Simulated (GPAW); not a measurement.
Input of a GPAW 26.7.0 run:

Contents of run.py:

```python
from ase import Atoms
from ase.eos import EquationOfState
from ase.io import Trajectory
from ase.units import GPa
from gpaw import GPAW, PW, setup_paths

setup_paths.insert(0, '.')

atoms = Atoms(['Rh', 'Nb'],
              cell=[[2.842, 0.0, 0.0],
                    [0.0, 2.842, 0.0],
                    [0.0, 0.0, 3.809]],
              scaled_positions=[[0.5, 0.5, 0.5],
                                [0.0, 0.0, 0.0]],
              pbc=True)

traj = Trajectory('eos.traj', 'w')
volumes, energies = [], []
for x in [0.94, 0.96, 0.98, 1.0, 1.02, 1.04, 1.06]:
    a = atoms.copy()
    a.set_cell(atoms.cell * x**(1 / 3), scale_atoms=True)
    calc = GPAW(mode=PW(600),
                xc='PBEsol',
                kpts={'size': (9, 9, 7), 'gamma': True},
                occupations={'name': 'fermi-dirac', 'width': 0.05},
                nbands=27,
                convergence={'density': 1e-05, 'energy': 1e-05},
                maxiter=150,
                txt=f'eos-{x:.2f}.txt')
    a.calc = calc
    energies.append(a.get_potential_energy(force_consistent=True))
    volumes.append(a.get_volume())
    p = -a.get_stress()[:3].mean() / GPa
    calc.write(f'eos-{x:.2f}.gpw')
    traj.write(a)
    print(f'{x:.2f} {volumes[-1]:10.4f} A^3 {energies[-1]:14.6f} eV {p:9.3f} GPa', flush=True)

v0, e0, B = EquationOfState(volumes, energies, eos='birchmurnaghan').fit()
print(f'V0 = {v0:.4f} A^3, E0 = {e0:.6f} eV, B0 = {B / GPa:.2f} GPa')
```

Potentials or basis: PAW data sets generated in the run's folder for this functional, pw.

Command:

```bash
$ gpaw-setup -f PBEsol Nb Rh
$ OMP_NUM_THREADS=1 python run.py
```

Question: Predict the pressure derivative of the bulk modulus.

Answer: 4.5.

Question: Predict the equilibrium volume.

Answer: 15.33 Å³/atom.

Energy against volume, from the lowest point:
```
volume (Å³/atom)  energy (meV/atom)
          14.460              41.64
          14.767              16.72
          15.075               3.23
          15.383               0.00
          15.690               5.92
          15.998              20.06
          16.306              41.56
```

Caveat: the cell was scaled at fixed shape and fractional positions, which overstates the stiffness of a crystal with free parameters, most of all of layers and chains.

The PBEsol equation of state behind this (2 atoms in its input) took 3.3 min (wall time) on one thread of Arm Neoverse V2. The host was shared, so the time is rough.
